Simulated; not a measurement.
# MgZnO2 (P3m1): a series of runs

One crystal, MgZnO2, is run at these levels: PBE; tasks: Born charges and dielectric tensor, phonons.

All numbers are computed with an electronic-structure code; they aren't measurements. Logs are shortened: lines on timing, memory, paths and dates and some standing lists are left out, and cuts for length are marked.

## (1) The crystal as given

The structure is trigonal, space group P3m1 (No. 156). The conventional cell has a = 3.306 Å, b = 3.306 Å, c = 5.209 Å, α = 90.00°, β = 90.00°, γ = 120.00°. Around Zn (site symmetry 3m) lie 4 O at 2.01 Å. Around Mg (site symmetry 3m) lie 4 O at 1.99 to 2.01 Å. O (site symmetry 3m) is surrounded by 3 Mg at 1.99 Å and 1 Zn at 2.01 Å. O (site symmetry 3m) has 3 Zn at 2.01 Å and 1 Mg at 2.01 Å as nearest neighbours.

The cell comes from a database or a generator and needn't be the stable form of this composition.

## (2) Born charges and dielectric tensor, PBE

Contents of input.yaml:

```yaml
crystal:
  lattice:
    - [3.3057012125, 0.0, 0.0]
    - [-1.6528506062, 2.8628212273, 0.0]
    - [0.0, 0.0, 5.2091]
  atoms:
    - { symbol: Zn, position: [0.6666666667, 0.3333333333, 0.003184] }
    - { symbol: Mg, position: [0.3333333333, 0.6666666667, 0.49674] }
    - { symbol: O, position: [0.6666666667, 0.3333333333, 0.389344] }
    - { symbol: O, position: [0.3333333333, 0.6666666667, 0.882732] }
hamiltonian:
  xc: pbe
  pseudopotentials: { kind: paw }
kpoints:
  mp_grid: { grid: [8, 8, 6] }
scf:
  occupations: { method: fixed }
output:
  eigenvalues: true
dielectric:
  method: response
```

Potentials or basis: built-in PAW.

Launch:

```console
> dft run input.yaml --threads 2 --pin off --max-ram 5632MiB --backend cpu --events-out ev --progress --plain --runs-dir out
```

Output:

```text
Warning: RAYON_NUM_THREADS=2 ignored (pool sized by the plan → 2); use --threads N
Engine: dft, x86_64-unknown-linux-gnu
Pseudopotentials: kind: paw
Pseudopotential: Zn, paw, valence charge 12, recommended cutoff 420 eV (normal), Zn.paw
Pseudopotential: Mg, paw, valence charge 10, recommended cutoff 420 eV (normal), Mg.paw
Pseudopotential: O, paw, valence charge 6, recommended cutoff 420 eV (normal), O.paw
Functional definition: PBE
  parameter kappa = 0.804
  parameter beta = 0.06672455060314922
  exchange = pbe_x(kappa = kappa, mu = beta*pi^2/3)
  correlation = pbe_c(beta = beta)
Crystal: 4 atoms, lattice volume = 49.297 Å³
Basis set: ecut = 420 eV, 977 PW (Γ), exchange–correlation on 48×48×72 points (8 copies of the dense FFT grid, shifted against one another)
Bands: 21, of which v1, the nominal top of the filled ones, is band 17 counted from 1 (16 counted from 0)
Symmetry: 6 space group operations
k-points: 114 of 384 (irreducible under 2 space group operations, time reversal used)
Non-local potential: Zn, projectors of the file, l = 0: 2, l = 1: 2, l = 2: 3, l = 3: 1
Non-local potential: Mg, projectors of the file, l = 0: 3, l = 1: 2, l = 2: 1
Non-local potential: O, projectors of the file, l = 0: 2, l = 1: 2, l = 2: 1
PAW form: soft (Blöchl's): semilocal exchange-correlation on the pseudo side does not see the compensation charge
PAW one-centre angular grid: Zn, 590 points (default); XC on 64 Gauss nodes
PAW one-centre angular grid: Mg, 110 points (default); XC on 64 Gauss nodes
PAW one-centre angular grid: O, 110 points (default); XC on 64 Gauss nodes
Initial density: superposition of atomic densities (neutral atoms: chi_scale 0, normalization atom), corrected by the library's trained network
Initial wavefunctions: pseudopotential atomic-orbital guess
Functional: x = pbe(κ = 0.804, μ = 0.2195149727645171), c = pbe(β = 0.06672455060314922)
SCF iter   1: F=—  HF=-6380.873827 eV  |F-HF|=—  |Δ(HF+E_count)|=         —  Δρ=1.15e-3  dr2=5.77e-4  ethr=1.77e-3  ⟨swp⟩=4.9  Hψ=10323  notcnv=0  defer=219
preconditioner: auto → Resta (q_TF=auto, 2.564 Å⁻¹)  ε∞=5.3  [insulator: Δε(μ)=1.725 eV  Ē_g=13.050 eV  n_scr=22 (ndim 8)  ℏωp=27.0 eV  f_vac=0.042  ε∞_Penn≈5.3]
SCF iter   2: F=—  HF=-6380.873560 eV  |F-HF|=—  |Δ(HF+E_count)|=   2.66e-4  Δρ=5.06e-4  dr2=6.31e-5  ethr=1.70e-6  ⟨swp⟩=2.0  Hψ=4994  notcnv=0  defer=228
SCF iter   3: F=—  HF=-6380.873604 eV  |F-HF|=—  |Δ(HF+E_count)|=   4.41e-5  Δρ=2.66e-4  dr2=2.86e-5  ethr=1.86e-7  ⟨swp⟩=2.0  Hψ=3876  notcnv=0  defer=226
SCF iter   4: F=—  HF=-6380.873635 eV  |F-HF|=—  |Δ(HF+E_count)|=   3.03e-5  Δρ=1.02e-4  dr2=3.41e-6  ethr=8.41e-8  ⟨swp⟩=2.0  Hψ=4373  notcnv=0  defer=228
SCF iter   5: F=—  HF=-6380.873634 eV  |F-HF|=—  |Δ(HF+E_count)|=   8.61e-7  Δρ=3.54e-5  dr2=5.52e-7  ethr=1.00e-8  ⟨swp⟩=2.0  Hψ=3648  notcnv=0
SCF iter   6: F=—  HF=-6380.873634 eV  |F-HF|=—  |Δ(HF+E_count)|=   1.13e-7  Δρ=2.28e-5  dr2=2.54e-7  ethr=1.62e-9  ⟨swp⟩=2.0  Hψ=3876  notcnv=0
SCF iter   7: F=—  HF=-6380.873634 eV  |F-HF|=—  |Δ(HF+E_count)|=   3.10e-8  Δρ=6.69e-6  dr2=2.00e-8  ethr=7.48e-10  ⟨swp⟩=2.3  Hψ=3773  notcnv=0
SCF iter   8: F=—  HF=-6380.873634 eV  |F-HF|=—  |Δ(HF+E_count)|=   1.92e-9  Δρ=2.25e-6  dr2=2.53e-9  ethr=5.89e-11  ⟨swp⟩=2.0  Hψ=4218  notcnv=0
SCF iter   9: F=—  HF=-6380.873634 eV  |F-HF|=—  |Δ(HF+E_count)|=  1.65e-10  Δρ=8.18e-7  dr2=3.93e-10  ethr=7.44e-12  ⟨swp⟩=2.0  Hψ=4283  notcnv=0
SCF iter  10: F=-6380.873634 eV  HF=-6380.873634 eV  |F-HF|=0.00e0  |Δ(HF+E_count)|=  2.02e-10  Δρ=2.17e-7  dr2=3.37e-11  ethr=1.00e-12  ⟨swp⟩=5.0  Hψ=8285  notcnv=0
SCF 1 converged in 10 iterations: F = -6380.873634 eV  dr2 = 3.37e-11
NSCF: frozen V_eff on 2 k-points
DFPT response loops at Γ: preconditioner auto → Resta (q_TF=auto, 2.564 Å⁻¹)  ε∞=5.9 (no band partly filled); β = 1.00, the filter's whole step (`scf.mixing.beta` (0.50) is not read by the response loops at its default; to damp them type it under 1.00, their step now; it binds the ground state too); Broyden in place of MSR1
── the response to a field inside a basis, on 14×14×8 k-points: an SCF that follows is theirs, and a resumed run solves both again ──
Bands: 18, of which v1, the nominal top of the filled ones, is band 17 counted from 1 (16 counted from 0)
k-points: 420 of 1568 (irreducible under 2 space group operations, time reversal used)
Initial density: handed on by an earlier stage of this run
Initial wavefunctions: pseudopotential atomic-orbital guess (no wavefunctions were taken with the density)
Eigensolver: Dense (420 Hₖ)
SCF iter   1: F=—  HF=-6380.875863 eV  |F-HF|=—  |Δ(HF+E_count)|=         —  Δρ=5.49e-4  dr2=2.85e-5  ethr=1.00e-1
preconditioner: auto → Resta (q_TF=auto, 2.564 Å⁻¹)  ε∞=7.5  [insulator: Δε(μ)=1.902 eV  Ē_g=10.609 eV  n_scr=22 (ndim 8)  ℏωp=27.0 eV  f_vac=0.042  ε∞_Penn≈7.5]
SCF iter   2: F=—  HF=-6380.875873 eV  |F-HF|=—  |Δ(HF+E_count)|=   9.79e-6  Δρ=3.47e-4  dr2=2.29e-5  ethr=8.38e-8
SCF iter   3: F=—  HF=-6380.875876 eV  |F-HF|=—  |Δ(HF+E_count)|=   3.07e-6  Δρ=1.03e-4  dr2=9.96e-7  ethr=6.75e-8
SCF iter   4: F=—  HF=-6380.875875 eV  |F-HF|=—  |Δ(HF+E_count)|=   1.02e-6  Δρ=2.57e-5  dr2=2.12e-7  ethr=2.93e-9
SCF iter   5: F=-6380.875875 eV  HF=-6380.875875 eV  |F-HF|=3.33e-8  |Δ(HF+E_count)|=   3.85e-8  Δρ=7.08e-6  dr2=7.47e-9  ethr=6.25e-10
SCF 1 converged in 5 iterations: F = -6380.875875 eV  dr2 = 7.47e-9
DFPT response loops at Γ: preconditioner auto → Resta (q_TF=auto, 2.564 Å⁻¹)  ε∞=5.6 (no band partly filled); β = 1.00, the filter's whole step (`scf.mixing.beta` (0.50) is not read by the response loops at its default; to damp them type it under 1.00, their step now; it binds the ground state too); Broyden in place of MSR1
SCF converged after 10 iterations
Free energy (F): -6380.873634 eV
Harris-Foulkes:  -6380.873634 eV  (|F-HF|=0.00e0)
Internal energy: -6380.873634 eV  (E = F + TS)
E sigma→0 (E₀):  -6380.873634 eV
Fermi energy:    5.827235 eV
--- Per-component energies (eV) ---
  E_band       = -317.204672
  E_kinetic    = 558.426486
  E_local      = -3932.105691  (includes V_loc(G=0)·N_el)
  E_nonlocal   = 810.443267
  E_hartree    = 1513.134330
  E_xc         = -313.964870
  E_vxc        = -278.031222  (∫ρ·V_xc dr)
  E_paw        = -2440.186730  (= ΣΔE_a)
  E_vpaw       = -502.210445  (= ΣTr[D̂ρ^β])
  E_aug_tail   = 0.004477  (compensation charges beyond the density's cutoff)
  E_ewald      = -2576.624902
  E_smearing   = -0.000000  (= −TS)
  E_closure    = 0.000000  (closes the sum)
  Σ components = -6380.873634   (vs F -6380.873634, Δ=0.00e0)
--- Band table (eV; the first three rows and the last of 114) ---
  k-point 0: bands = ["-66.7877", "-33.5619", "-33.5324", "-33.5324", "-11.3045", "-10.5306", "0.7634", "0.7634", "1.1283", "1.6449", "1.7076", "1.7076", "4.6166", "4.6166", "5.6311", "5.8272", "5.8272", "7.5498", "12.4998", "14.6367", "18.9779"]
  k-point 1: bands = ["-66.7877", "-33.5620", "-33.5324", "-33.5324", "-11.2657", "-10.5743", "0.7628", "0.7628", "0.9728", "1.7036", "1.7036", "1.8824", "4.6360", "4.6360", "5.2740", "5.8148", "5.8148", "8.0349", "12.1461", "14.9954", "18.9086"]
  k-point 2: bands = ["-66.7877", "-33.5620", "-33.5324", "-33.5324", "-11.1680", "-10.6816", "0.7615", "0.7615", "0.7975", "1.6957", "1.6957", "2.2507", "4.6757", "4.6757", "4.7252", "5.7882", "5.7882", "8.9633", "11.3763", "15.8475", "18.5180"]
  k-point 113: bands = ["-66.7863", "-33.5591", "-33.5539", "-33.5425", "-10.6858", "-10.3686", "0.8461", "1.0378", "1.1522", "1.3263", "1.7974", "2.3789", "2.9331", "3.7119", "4.1030", "4.6535", "5.0971", "12.5879", "12.9319", "14.6698", "15.3522"]
--- Dielectric response (ions clamped): 3 representative field directions + reference, inside a basis on a mesh of 1568 k-points (Σ response iterations 21) ---
  ε∞ (high-frequency dielectric tensor):
        3.827449     0.000000     0.000000
        0.000000     3.827449     0.000000
        0.000000     0.000000     3.776310
  Born effective charges Z* (e; rows j = field, columns β = displacement):
    site 0:
         2.11830    0.00000    0.00000
         0.00000    2.11830    0.00000
         0.00000    0.00000    1.92805
    site 1:
         1.80568    0.00000    0.00000
         0.00000    1.80568    0.00000
         0.00000    0.00000    2.05279
    site 2:
        -1.73309   -0.00000   -0.00000
        -0.00000   -1.73309   -0.00000
        -0.00000   -0.00000   -2.13711
    site 3:
        -2.19088   -0.00000   -0.00000
        -0.00000   -2.19088   -0.00000
        -0.00000   -0.00000   -1.84373
  Z* charge neutrality: 2.507e-3 e pre-enforcement
  solved inside a basis spanned on kpoints, on 14×14×8 k-points, its susceptibility summed on 16×16×8: ε∞ is read to err by 1.2e-2, Z* by 1.4e-2 e (field_mesh: kpoints solves on kpoints); Z* is corrected for what the basis lacks
```

Wall time 98 s (2 threads of Intel Xeon Platinum 8488C (Sapphire Rapids), shared host); peak memory 2 GiB.

Results:

```yaml
Free_energy: -6380.8736 eV
Band_gap_on_the_k_mesh: 1.72 eV, direct
Electronic_dielectric_tensor_diagonal: 3.83, 3.83, 3.78
Born_charges_mean_of_the_diagonal: Zn +2.05; Mg +1.89; O -1.87, -2.08 e
```

Levels at points of the mesh, in eV from the valence-band top:
| k point | band 14 | band 15 | band 16 | band 17 | band 18 | band 19 | band 20 | band 21 |
| --- | --- | --- | --- | --- | --- | --- | --- | --- |
| (0.00, 0.00, 0.00) | -1.21 | -0.20 | 0.00 | 0.00 | 1.72 | 6.67 | 8.81 | 13.15 |
| (0.00, 0.00, -0.50) | -1.13 | -1.13 | -0.05 | -0.05 | 3.80 | 4.94 | 11.12 | 11.30 |
| (0.00, -0.50, 0.00) | -2.38 | -1.86 | -1.21 | -0.74 | 6.41 | 7.19 | 7.75 | 9.79 |
| (0.00, -0.50, -0.50) | -1.59 | -1.55 | -1.01 | -0.75 | 6.08 | 6.50 | 8.55 | 9.90 |
| (-0.50, 0.00, 0.00) | -2.38 | -1.86 | -1.21 | -0.74 | 6.41 | 7.19 | 7.75 | 9.79 |
| (-0.50, 0.00, -0.50) | -1.59 | -1.55 | -1.01 | -0.75 | 6.08 | 6.50 | 8.55 | 9.90 |

Electronic dielectric tensor:
```
3.83 0.00 0.00
0.00 3.83 0.00
0.00 0.00 3.78
```

Born effective charge tensors (e):
atom 1, Zn
```
2.12 0.00 0.00
0.00 2.12 0.00
0.00 0.00 1.93
```
atom 2, Mg
```
1.81 0.00 0.00
0.00 1.81 0.00
0.00 0.00 2.05
```
atom 3, O
```
-1.73  0.00  0.00
 0.00 -1.73  0.00
 0.00  0.00 -2.14
```
atom 4, O
```
-2.19  0.00  0.00
 0.00 -2.19  0.00
 0.00  0.00 -1.84
```

A k mesh can miss the band edges. A hybrid or GW would open this gap; PBE tends to underestimate it.

## (3) Phonons, PBE

Edit input.yaml of step 2 so:

```diff
@@ -17,5 +17,5 @@
   occupations: { method: fixed }
-output:
-  eigenvalues: true
-dielectric:
-  method: response
+phonons:
+  method: dfpt
+  dielectric: true
+  rigid_motions: translations
```

Potentials or basis: built-in PAW.

Launch:

```console
> dft run input.yaml --threads 2 --pin off --max-ram 5632MiB --backend cpu --events-out ev --progress --plain --runs-dir out
```

Output:

```text
Warning: RAYON_NUM_THREADS=2 ignored (pool sized by the plan → 2); use --threads N
[... 10 set-up lines as earlier in the session ...]
Crystal: 4 atoms, lattice volume = 49.297 Å³
Basis set: ecut = 420 eV, 977 PW (Γ), exchange–correlation on 48×48×72 points (8 copies of the dense FFT grid, shifted against one another)
Bands: 21, of which v1, the nominal top of the filled ones, is band 17 counted from 1 (16 counted from 0)
[... 1 set-up line as earlier in the session ...]
k-points: 114 of 384 (irreducible under 2 space group operations, time reversal used)
[... 7 set-up lines as earlier in the session ...]
[... 99 lines left out ...]
        300.81      1             2.7082
        368.54      2            18.0211
        419.17      1            14.0840
        503.48      2            13.7679
        506.97      1             0.0074
  optical modes at Γ + LO–TO along q̂ = [1.0000, 0.0000, 0.0000]:
      ω (cm⁻¹)  modes    IR ((D/Å)²/amu)
        130.38      1             0.0367
        131.10      1             0.0077
        300.81      1             2.7082
        368.54      1             9.0105
        419.17      1            14.0840
        428.89      1             1.4723
        503.48      1             6.8839
        506.97      1             0.0074
[... 5 lines left out ...]
        300.81      1             2.7082
        368.54      1             9.0105
        419.17      1            14.0840
        428.89      1             1.4723
        503.48      1             6.8839
        506.97      1             0.0074
        620.69      1            14.4512
  optical modes at Γ + LO–TO along q̂ = [0.0000, 0.0000, 1.0000]:
      ω (cm⁻¹)  modes    IR ((D/Å)²/amu)
        130.38      2             0.0733
        316.80      1             0.2518
        368.54      2            18.0211
        503.48      2            13.7679
        506.90      1             0.0054
        598.64      1            16.5425
```

optical_modes.tsv:

```text
# format = dft-optical-modes/1
# cell_volume_ang3 = 4.9297003379313544e1
[... 10 lines left out ...]
0e0	0e0	0e0	5.0697458531953265e2	1	7.411589462763598e-3	3.376508047985604e-31	-9.716434520975627e-31	-1.0414980845000595e-17	2.7960573011733395e-30	2.997075024833323e-17	3.2125445714972507e-4
[... 22 lines left out ...]
0e0	0e0	1e0	5.069031450923209e2	1	5.384151296698176e-3	1.2105487915486449e-29	2.7909826455310894e-29	-5.3151886110742247e-17	6.434754370941603e-29	-1.2254441353210455e-16	2.3337539278488382e-4
0e0	0e0	1e0	5.986413586988663e2	1	1.6542473103220193e1	5.503409466970133e-31	-2.86593793987834e-31	6.281813451968747e-16	1.4924566897174831e-31	-3.271297113414123e-16	7.170315144124758e-1
```

Wall time 2.4 min (2 threads of Intel Xeon Platinum 8488C (Sapphire Rapids), shared host); peak memory 2 GiB.

What came out:

```
Free energy                                             : -6380.8736 eV
Band gap on the k mesh                                  : 1.72 eV, direct
Electronic dielectric tensor (diagonal)                 : 3.83, 3.83, 3.78
Born charges (mean of the diagonal)                     : Zn +2.05; Mg +1.89; O -1.87, -2.08 e
Highest phonon frequency at Γ, LO-TO splitting left out : 507 cm⁻¹
Static dielectric tensor (diagonal)                     : 7.97, 7.97, 8.54
```

Phonon frequencies in cm⁻¹ (negative: imaginary):
```
              q point                                frequencies
(0.000, 0.000, 0.000)  0 0 0 130 130 301 369 369 419 503 503 507
```

Electronic dielectric tensor:
```
3.83 0.00 0.00
0.00 3.83 0.00
0.00 0.00 3.78
```

Born effective charge tensors (e):
atom 1, Zn
```
2.12 0.00 0.00
0.00 2.12 0.00
0.00 0.00 1.93
```
atom 2, Mg
```
1.81 0.00 0.00
0.00 1.81 0.00
0.00 0.00 2.05
```
atom 3, O
```
-1.73  0.00  0.00
 0.00 -1.73  0.00
 0.00  0.00 -2.14
```
atom 4, O
```
-2.19  0.00  0.00
 0.00 -2.19  0.00
 0.00  0.00 -1.84
```

Static dielectric tensor, electrons and zone-centre modes:
```
7.97 0.00 0.00
0.00 7.97 0.00
0.00 0.00 8.54
```
